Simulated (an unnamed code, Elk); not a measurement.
# CsCl (Pm-3m): two all-electron programs compared

```yaml
crystal:
  lattice:
    - [4.12300, 0.00000, 0.00000]
    - [0.00000, 4.12300, 0.00000]
    - [0.00000, 0.00000, 4.12300]
  atoms:
    - { symbol: Cs, position: [0.00000, 0.00000, 0.00000] }
    - { symbol: Cl, position: [0.50000, 0.50000, 0.50000] }
```

Cell and positions are as listed in the database, not relaxed. Both programs use LDA, scalar-relativistic bands, a 6×6×6 mesh for the density and a 12×12×12 mesh for the levels. Elk 11.2.3 with local patches: APW+lo, RKmax 7.5, extra and conduction local orbitals on the fine mesh. The unnamed code: LAPW with a basis error target of 1 meV/atom.

Task: Elk gives a gap of 4.850 eV and a least direct gap of 4.850 eV on the mesh. What does the unnamed code give?

Result: 4.847 and 4.847 eV: differences of -3 and -3 meV.

Task: How do the interband spectra along x compare, as means of ε₂ over windows of 3 eV (independent particles; Gaussian lines of σ = 0.15 eV in the unnamed code, Lorentzian lines of half width 0.14 eV in Elk)?

Result: 

| window (eV) | Elk | unnamed code | unnamed code/Elk |
| --- | --- | --- | --- |
| 3 to 6 | 0.38 | 0.28 | 0.73 |
| 6 to 9 | 3.51 | 3.76 | 1.07 |
| 9 to 12 | 2.21 | 2.15 | 0.97 |
| 12 to 15 | 3.60 | 3.75 | 1.04 |
| 15 to 18 | 1.40 | 1.36 | 0.97 |
| 18 to 21 | 0.62 | 0.60 | 0.97 |
| 21 to 24 | 0.26 | 0.25 | 0.94 |

Lorentzian tails move some weight between windows, most of all next to a gap or a strong peak.

Task: How do the band masses at Γ compare (mₑ, negative for holes; Cartesian directions; Elk from fits to levels on short lines; the unnamed code from band slopes)?

Result: 

```tsv
side	direction	branch from the edge	Elk	unnamed code
valence	100	3	-0.544	-0.543
valence	100	2	-3.9	-3.86
valence	100	1	-3.9	-3.86
conduction	100	1	0.331	0.331
conduction	100	2	1.3	1.3
valence	110	2	-2.72	-2.66
valence	110	1	-3.94	-3.86
conduction	110	1	0.331	0.331
conduction	110	2	0.784	0.784
conduction	111	1	0.331	0.331
conduction	111	2	0.562	0.561
```

Further branches (7) aren't compared: Elk's levels there step or bend so that two fits differ by over 2.5 %, or its lines don't pass them; those are likely the poorer matches.

Known limits: no spin-orbit coupling on heavy atoms; semilocal gaps are low, and what follows the gap (onsets, screening, light masses) shifts with it; without spin-orbit coupling, bands that meet at the valence top are not the light and heavy holes of experiment.

Run times (inputs of 2 atoms), wall time on one thread of Arm Neoverse V1: LDA band structure in the unnamed code, 76 s. The hosts were shared, and the unnamed code was a development build.
